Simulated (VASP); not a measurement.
**ScS: equation of state with PBE**

ScS:

```
Sc S
1.0
     0.00000    2.58300    2.58300
     2.58300    0.00000    2.58300
     2.58300    2.58300    0.00000
Sc S
1 1
Direct
  0.50000 0.50000 0.50000
  0.00000 0.00000 0.00000
```

```json
{"Program": "VASP 6.6.1", "Task": "equation of state", "Functional": "PBE", "Potentials or basis": "VASP PAW PBE potentials, release 64 (Sc_sv, S)", "Cutoff": "520 eV", "k mesh": "9 × 9 × 9", "Occupations": "fermi-dirac, width 0.05 eV", "Spin": "no spin polarisation", "Further INCAR settings": "ALGO = Normal; EDIFF = 1e-07; NBANDS = 16"}
```

The equilibrium volume is 17.81 Å³/atom and the bulk modulus is 99 GPa. The pressure derivative of the bulk modulus is 4.3.

Energy against volume, from the lowest point:
| volume (Å³/atom) | energy (meV/atom) |
| --- | --- |
| 16.199 | 52.80 |
| 16.544 | 31.29 |
| 16.889 | 15.82 |
| 17.233 | 5.80 |
| 17.578 | 0.67 |
| 17.923 | 0.00 |
| 18.267 | 3.32 |

All runs of the series together: 2.1 min on 1 thread of Intel(R) Xeon(R) Platinum 8488C (Sapphire Rapids), on a shared host.

PBE usually gives volumes a little too large and moduli too small. Zero-point motion and thermal expansion aren't in these numbers.
